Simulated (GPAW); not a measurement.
Here is a GPAW 26.7.0 calculation.

The input run.py:

```python
from ase import Atoms
from ase.dft.bandgap import bandgap
from ase.io import write
from gpaw import GPAW, PW, setup_paths
from gpaw.response.df import DielectricFunction

setup_paths.insert(0, '.')

atoms = Atoms(['Pt', 'In', 'In'],
              cell=[[0.0, 3.182, 3.182],
                    [3.182, 0.0, 3.182],
                    [3.182, 3.182, 0.0]],
              scaled_positions=[[0.0, 0.0, 0.0],
                                [0.75, 0.75, 0.75],
                                [0.25, 0.25, 0.25]],
              pbc=True)

calc = GPAW(mode=PW(400),
            xc='PBEsol',
            kpts={'size': (6, 6, 6), 'gamma': True},
            occupations={'name': 'fermi-dirac', 'width': 0.05},
            nbands=35,
            convergence={'density': 1e-06},
            maxiter=150,
            txt='gpaw.txt')
atoms.calc = calc
energy = atoms.get_potential_energy()
calc.write('gs.gpw')
write('result.traj', atoms)
print(f'Energy: {energy:.6f} eV')
print('Fermi level:', round(calc.get_fermi_level(), 4), 'eV')
print(f'Gap: {bandgap(calc)[0]:.4f} eV, direct: {bandgap(calc, direct=True)[0]:.4f} eV')

dense = calc.fixed_density(kpts={'size': (14, 14, 14), 'gamma': True},
                           nbands=57, convergence={'bands': 51, 'eigenstates': 1e-7},
                           update_fermi_level=True, txt='dense.txt')
dense.write('dense.gpw', mode='all')

df = DielectricFunction('dense.gpw', frequencies={'type': 'nonlinear', 'domega0': 0.05, 'omega2': 10},
                        eta=0.1, ecut=50, nbands=51, rate='eta', txt='df.txt')
for direction in ['x']:
    df.get_dielectric_function(xc='RPA', direction=direction, filename=f'df_{direction}.csv')
```

Potentials or basis: PAW data sets generated in the run's folder for this functional, pw.

The run is started by

```sh
$ gpaw-setup -f PBEsol In Pt
$ OMP_NUM_THREADS=1 python run.py
```

Question: Predict the band gap on the k mesh.

Answer: None (metal or under the smearing width).

Dielectric function (mean over the directions given):
| energy (eV) | real part | imaginary part |
| --- | --- | --- |
| 0.67 | -101.82 | 50.26 |
| 1.26 | -33.68 | 14.21 |
| 1.89 | -10.59 | 7.81 |
| 2.54 | -0.12 | 7.83 |
| 3.17 | -4.82 | 13.52 |
| 3.76 | -5.26 | 6.50 |
| 4.44 | -3.50 | 5.13 |
| 5.01 | -1.22 | 4.61 |
| 5.68 | -1.84 | 4.18 |
| 6.31 | -1.38 | 3.89 |
| 6.87 | -1.02 | 4.52 |
| 7.55 | -2.21 | 2.61 |
| 8.16 | -1.60 | 1.88 |
| 8.80 | -1.01 | 1.69 |
| 9.47 | -0.89 | 1.55 |
| 10.16 | -0.78 | 1.28 |
| 10.78 | -0.62 | 1.19 |
| 11.41 | -0.49 | 0.96 |
| 12.08 | -0.45 | 0.84 |
| 12.65 | -0.21 | 0.70 |
| 13.36 | -0.04 | 0.56 |
| 13.97 | 0.19 | 0.62 |
| 14.61 | 0.20 | 0.62 |
| 15.26 | 0.26 | 0.61 |
| 15.94 | 0.28 | 0.56 |
| 16.64 | 0.37 | 0.54 |
| 17.36 | 0.40 | 0.50 |
| 18.12 | 0.49 | 0.43 |
| 18.90 | 0.53 | 0.49 |
| 19.87 | 0.53 | 0.53 |

Caveat: the intraband term hangs on this k mesh; the long-wavelength limit can be off by several per cent where d states take part; independent-particle spectra lack excitons. Spin-orbit coupling is left out, which matters for the levels of Pt.

Cost: the GPAW run behind this (3 atoms in its input) needed 3.7 min on one thread of Arm Neoverse V2. The host was shared with other jobs, which can slow a run.
